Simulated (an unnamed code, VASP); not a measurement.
Mg2Ge: VASP and the unnamed code over several settings

```
Ge Mg
1.0
     0.00000    3.18900    3.18900
     3.18900    0.00000    3.18900
     3.18900    3.18900    0.00000
Ge Mg
1 2
Direct
  0.00000 0.00000 0.00000
  0.75000 0.75000 0.75000
  0.25000 0.25000 0.25000
```

Single points on this cell with VASP 6.6.1 and the unnamed code. Each row is one pair of runs. Alike in all rows: spin: off; k mesh: 7 × 7 × 7; the unnamed code's potentials, cutoff: unnamed-code PAW, 420 eV.

| level | smearing | VASP's potentials, cutoff | gap on the k mesh at the Fermi level (eV), VASP | gap on the k mesh at the Fermi level (eV), the unnamed code | least direct gap on the mesh (eV), VASP | least direct gap on the mesh (eV), the unnamed code | pressure (GPa), VASP | pressure (GPa), the unnamed code |
| --- | --- | --- | --- | --- | --- | --- | --- | --- |
| PBE | fermi-dirac, width 0.05 eV | VASP PAW PBE potentials, release 64 (Ge_d, Mg), 520 eV | 0.28 | 0.28 | 1.06 | 1.06 | 0.9 | 1.0 |
| PBE | gaussian, width 0.05 eV | VASP PAW PBE potentials, release 64 (Ge_d, Mg_pv), 520 eV | 0.28 | 0.28 | 1.06 | 1.06 | 1.0 | 1.0 |
| PBEsol | fermi-dirac, width 0.05 eV | VASP PAW PBE potentials, release 64 (Ge_d, Mg), 520 eV | 0.22 | 0.22 | 1.00 | 1.00 | -0.5 | -0.4 |

Gap on the k mesh at the fermi level (eV): the two programs differ by at most 0.002; least direct gap on the mesh (eV): the two programs differ by at most 0.005; pressure (GPa): the two programs differ by at most 0.15.

Caveats: an odd mesh through Γ misses points on the zone boundary, where band edges often lie (VASP); the PAW data sets were made with another functional, which shifts forces and pressure a little (VASP); odd divisions of the mesh miss points on the zone boundary, where band edges often lie, so the gap on the mesh can be too wide (unnamed code); the PAW data sets come from PBE, with cores solved anew for the run's functional, which leaves a small shift of forces and pressure (unnamed code).

The runs don't all hold the same shells in valence.

Wall times: PBE single point in the unnamed code (2 runs), 1 to 1.2 s each on 1 to 2 threads; PBEsol single point in the unnamed code, 2 s on one thread. They ran on various Intel Xeon processors. The times give a sense of scale, and aren't a controlled comparison. The hosts were shared, and the unnamed code was a development build.
